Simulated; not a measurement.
Crystal: LaBr.

```xyz
4
Lattice="2.0660 1.1928 10.6346 -2.0660 1.1928 10.6346 0.0000 -2.3857 10.6346" Properties=species:S:1:pos:R:3 pbc="T T T"
La    0.0000    0.0000    3.8250
La    0.0000    0.0000   28.0787
Br    0.0000    0.0000   12.5246
Br    0.0000    0.0000   19.3791
```

The cell comes from a database or a generator and needn't be the stable form of this composition.

| Quantity | Value |
| --- | --- |
| Program | unnamed code |
| Task | single point |
| Functional | PBE |
| Potentials or basis | built-in PAW |
| Cutoff | 420 eV (not typed: the program's choice for these potentials) |
| k mesh | 8 × 8 × 8 |
| Occupations | fermi-dirac, width 0.05 eV |
| Spin | no spin polarisation |

On this cell: pressure 0.0 GPa; largest force 0.046 eV/Å; band gap on the k mesh none (metal or under the smearing width).

The same run follows on a disturbed copy (atoms moved at random, drawn with an rms of 0.05 Å):

```
CELL_PARAMETERS angstrom
2.06604 1.19283 10.63456
-2.06604 1.19283 10.63456
0.00000 -2.38566 10.63456
ATOMIC_POSITIONS crystal
La 0.12441 0.12457 0.11170
La 0.87499 0.88674 0.88075
Br 0.38353 0.37921 0.41332
Br 0.61624 0.60958 0.59602
```

What does the disturbed cell give?

The energy (extrapolated to zero smearing) moves by +3.4 meV/atom; pressure 0.0 GPa; largest force 0.226 eV/Å; band gap on the k mesh none (metal or under the smearing width).

Forces on the atoms (eV/Å):
```
La  -0.010 -0.192 -0.027
La   0.070  0.096 -0.193
Br  -0.005  0.146  0.053
Br  -0.055 -0.050  0.166
```

Stress tensor (GPa, compression positive):
```
-0.36 -0.05 -0.05
-0.05  0.10 -0.24
-0.05 -0.24  0.24
```

Time and hardware: of two timed runs behind this (PBE single point; inputs of 4 atoms), the shorter needed 4.5 s of wall time and the longer 33 s, on 2 threads of AMD EPYC 9B14 (Zen 4). Launch command: `dft run input.yaml --threads 2 --pin off --max-ram 5120MiB --backend cpu --events-out ev --progress --plain --runs-dir out`. The hosts were shared with other jobs. The program was a development build.
